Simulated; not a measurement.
# How far is PAW off for Cs$_{2}$O?

```yaml
crystal:
  lattice:
    - [2.10672, 1.21631, 6.33000]
    - [-2.10672, 1.21631, 6.33000]
    - [0.00000, -2.43263, 6.33000]
  atoms:
    - { symbol: Cs, position: [0.25600, 0.25600, 0.25600] }
    - { symbol: Cs, position: [0.74400, 0.74400, 0.74400] }
    - { symbol: O, position: [0.00000, 0.00000, 0.00000] }
```

Atom numbers follow the list: Cs1, Cs2, O3.

The cell is COD entry 9009127, as deposited and not checked against the literature; nothing was relaxed. The listed cell was then made from it by scaling, straining or moving an atom.

Spin–orbit coupling is left out, though it moves levels of the heavy atoms by tenths of an eV or more.

All numbers are computed: DFT, LDA, PAW with the program's default frozen-core files, scalar-relativistic; DFT, LDA, all-electron PAW with datasets made for the crystal, scalar-relativistic; DFT, LDA, all-electron LAPW, scalar-relativistic.

For PAW: a Γ-centred 8×8×8 k mesh, Fermi–Dirac smearing of 0.03 eV, cutoff 420 eV, no spin polarisation; the PAW files were made with PBE, and the program remakes their frozen cores for this functional. The crystal-made all-electron datasets (AE datasets) take a cutoff of 220 eV at this cell. LAPW targets a basis error of 1 meV/atom. The runs share mesh, smearing and spin set-up. Plane-wave (PAW) pressures include the program's estimate of the Pulay term.

Stress and pressure are positive in compression.

The change that made this cell: equal xx and yy strain of -1 %.

```json
{"quantity": "pressure (GPa)", "PAW": "-1.78", "AE datasets": "-1.77", "LAPW": "-1.77"}
{"quantity": "stress xx (GPa)", "PAW": "-2.05", "AE datasets": "-2.04", "LAPW": "-2.04"}
{"quantity": "stress zz (GPa)", "PAW": "-1.24", "AE datasets": "-1.23", "LAPW": "-1.23"}
{"quantity": "force on Cs1, z (eV/Å)", "PAW": "0.193", "AE datasets": "0.191", "LAPW": "0.191"}
```

Time and hardware: 3 timed runs behind this (inputs of 3 atoms) took 12 to 63 s of wall time each, on one thread of Arm Neoverse V1. Launch command: `dft run input.yaml --threads 1 --pin off --max-ram 4096MiB --backend cpu --events-out ev --progress --plain --runs-dir out`. The hosts were shared, so the times are rough. The program was a development build.
